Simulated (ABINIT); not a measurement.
Crystal: TiS.

```xyz
2
Lattice="3.2672 0.0000 0.0000 -1.6336 2.8295 0.0000 0.0000 0.0000 3.2171" Properties=species:S:1:pos:R:3 pbc="T T T"
Ti    1.6336    0.9432    0.0000
S     0.0000    0.0000    1.6085
```

The cell comes from a database or a generator and needn't be the stable form of this composition.

Base run:

| Property | Result |
| --- | --- |
| Program | ABINIT 10.8.3 (patched build) |
| Functional | PW91 |
| Potentials or basis | JTH PAW PBE v2.0 |
| Cutoff | 653 eV |
| k mesh | 9 × 9 × 8 |
| Occupations | fermi-dirac, width 0.05 eV |
| Spin | no spin polarisation |

Its results: band gap on the k mesh none (metal or under the smearing width); pressure 0.6 GPa.

Task: The run is repeated on the same cell with these changes: functional from PW91 to AM05. What comes out?

Result: Band gap on the k mesh none (metal or under the smearing width); pressure -5.8 GPa.

AM05 binds more tightly than PW91, so the same cell stands under less pressure.

Caveats: the PAW data sets were made with another functional, which shifts forces and pressure a little.

Wall times with 2 atoms in the input: AM05 single point, 36 s; PW91 single point, 39 s. They ran on one thread of Arm Neoverse V1. Launch command: `abinit run.abi > log 2>&1`. Each time covers all that its run computed. The hosts were shared with other jobs.
